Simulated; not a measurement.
**TiPd: the effect of functional**

TiPd:

```xyz
2
Lattice="2.8334 0.0000 0.0000 0.0000 2.8334 0.0000 0.0000 0.0000 3.8914" Properties=species:S:1:pos:R:3 pbc="T T T"
Pd    1.4167    1.4167    1.9457
Ti    0.0000    0.0000    0.0000
```

The cell comes from a database or a generator and needn't be the stable form of this composition.

The cell isn't the ideal one: volume scaled by 1.02.

Alike in all runs:

| Property | Result |
| --- | --- |
| Program | unnamed code |
| Task | single point |
| Potentials or basis | built-in PAW |
| k mesh | 9 × 9 × 7 |
| Occupations | fermi-dirac, width 0.05 eV |
| Spin | no spin polarisation |

```csv
functional,cutoff,pressure (GPa)
LDA,420 eV (not typed: the program's choice for these potentials),-11.9
PBEsol,420 eV (not typed: the program's choice for these potentials),?
r2SCAN,500 eV (not typed: the program's choice for these potentials),-3.4
```

Task: What does the run with functional PBEsol give?

Result: Pressure -7.0 GPa.

Caveats: the PAW data sets come from PBE, with cores solved anew for the run's functional, which leaves a small shift of forces and pressure.

Runs at the PBE level aren't shown here.

Wall-clock times with 2 atoms in the input: LDA single point, 1.9 s; PBEsol single point, 2 s; r2SCAN single point, 4.8 s. They ran on one thread of Intel Xeon at 2.3 GHz. Each time covers all that its run computed. The hosts were shared with other jobs. The program was a development build.
